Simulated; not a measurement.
## Fe2Cu2Ge4O13: ⁵⁷Fe Mössbauer parameters

Cell: a computed structure from the Materials Project (it need not be an observed phase), taken as it stands.

Space group P2_1/m (No. 11); a = 4.9675, b = 8.7095, c = 12.1984 Å, β = 96.12°.

| site | Wyckoff | site symmetry | x | y | z |
| --- | --- | --- | --- | --- | --- |
| Fe | 4f | 1 | 0.9549 | 0.0637 | 0.6233 |
| Cu | 4f | 1 | 0.9578 | 0.9979 | 0.8737 |
| Ge9 | 2e | m | 0.6074 | 0.7500 | 0.5122 |
| Ge11 | 2e | m | 0.3930 | 0.7500 | 0.9944 |
| Ge13 | 2e | m | 0.3281 | 0.7500 | 0.7458 |
| Ge15 | 2e | m | 0.4858 | 0.7500 | 0.2405 |
| O17 | 4f | 1 | 0.7994 | 0.4199 | 0.0031 |
| O21 | 2e | m | 0.2814 | 0.7500 | 0.4360 |
| O23 | 4f | 1 | 0.8696 | 0.4202 | 0.2593 |
| O27 | 4f | 1 | 0.2066 | 0.4237 | 0.4959 |
| O31 | 2e | m | 0.5524 | 0.7500 | 0.8717 |
| O33 | 2e | m | 0.2112 | 0.2500 | 0.6684 |
| O35 | 2e | m | 0.4315 | 0.2500 | 0.3461 |
| O37 | 2e | m | 0.3670 | 0.2500 | 0.8877 |
| O39 | 4f | 1 | 0.7202 | 0.0843 | 0.7512 |

One atom of each set is listed.

The numbers come from a DFT calculation (PBE, plane waves and PAW, scalar-relativistic, collinear spin, 420 eV cutoff, Γ-centred 7×4×3 k-points, Fermi–Dirac smearing 0.05 eV). Start moments as typed (μB): 5 on each Fe, 1 on each Cu, none on the rest. The program fits them to the shells of the files, so those used differ somewhat.

Isomer shifts (against α-Fe) follow from the electron density at the nucleus, δ = α(ρ − ρ₀), with α = -0.366 mm s⁻¹ a₀³ and ρ₀ = 14904.00 a₀⁻³ from a line fitted to 10 measured compounds at this level of theory (rms miss 0.11 mm/s). ΔE_Q = ½eQV_zz(1 + η²/3)^½ with Q = 0.160 b for the 14.4 keV state. B_c is the Fermi-contact field along the atom's own moment; orbital and dipolar fields are not included.

(1) Where do the absorption lines lie when the magnetic splitting is averaged out (above the ordering temperature, with the gradients of this state)?

(2) And the six lines of Fe from the contact field alone, leaving the quadrupole term aside?

## Answers

(1) Fe (4 atoms a cell): δ = 0.63, |ΔE_Q| = 0.49 mm/s, a doublet at 0.39 and 0.88 mm/s.

(2) With |B_c| = 31.2 T and nuclear moments 0.090604 and -0.15532 μN the lines lie at -4.39, -2.27, -0.16, 1.43, 3.54, 5.66 mm/s, in the ratio 3:2:1:1:2:3 for a powder. High-spin Fe(III) in oxides shows about 50 T, so a measured sextet would be far wider.

The largest force is 0.5 eV/Å, so the atoms aren't at the calculated equilibrium and relaxing them would move these values. The moments were started parallel, and the run ended with some of them reversed. Runs of this kind can end above the lowest electronic state. The program didn't check the stability of this electronic state in full, so a lower one may lie near. With these PAW files V_zz is typically within 2 to 3 % of all-electron values, but misses above 10 % occur on Fe. With a gap of 0.4 eV on this mesh, the gradients can still move by some per cent as the k-mesh gets denser. The magnetic order is the one that the run reached from its start moments, not necessarily the measured one; the program found signs of a lower order. Semilocal functionals underestimate the core's spin polarisation, so contact fields of ionic iron come out too small in magnitude.

Cost: the run behind this (42 atoms in its input) took 15 min of wall time on 4 threads of Intel Xeon Platinum 8259CL (Skylake/Cascade Lake), with a peak memory of 6.3 GiB. The command was `dft run input.yaml --threads 4 --pin off --max-ram 8192MiB --backend cpu --events-out ev --progress --plain --runs-dir out`. The host was shared, so the time is rough. The program was a development build.
